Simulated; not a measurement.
Input and command of a calculation (plane waves; scalar-relativistic PAW potentials unless the input names others):

```yaml
crystal:
  lattice:
    - [2.1987220379, 1.2694327604, 10.4839701328]
    - [-2.1987220379, 1.2694327604, 10.4839701328]
    - [0.0, -2.5388655209, 10.4839701328]
  atoms:
    - { symbol: In, position: [0.6021340985, 0.6021340985, 0.6021340985] }
    - { symbol: In, position: [0.3978659015, 0.3978659015, 0.3978659015] }
    - { symbol: Te, position: [0.2206452338, 0.2206452338, 0.2206452338] }
    - { symbol: Te, position: [0.7793547662, 0.7793547662, 0.7793547662] }
    - { symbol: Te, position: [0.0, 0.0, 0.0] }
basis:
  ecutwfc: 420
kpoints:
  mp_grid: { grid: [9, 9, 9] }
hamiltonian:
  xc: pbe
scf:
  max_iter: 50
output:
  forces: true
  eigenvalues: true
  stress: true
relax:
  adjacent_minimum: "off"
  f_tol: 0.01
  max_steps: 30
  cell: { stress_tol: 0.1, fix: [volume] }
```

```bash
dft run input.yaml --threads 1 --pin off --max-ram 2560MiB --backend cpu --events-out ev --progress --plain --runs-dir out
```

Q: What will the program do with this input?

A: The program refuses it, because of no occupation method (scf.occupations: {"method": "gaussian", "width": 0.1} → not typed). With the sound run's settings it is accepted.

Abridged log:
```
Error: YAML parse error: `scf.occupations.method` is required: fixed only where the cell keeps a band gap throughout the run, explicit beside scf.occupations.values (under evaluate: without them), else a smearing such as fermi_dirac (scf.occupations.width is optional; its entry in the input reference gives the default)
```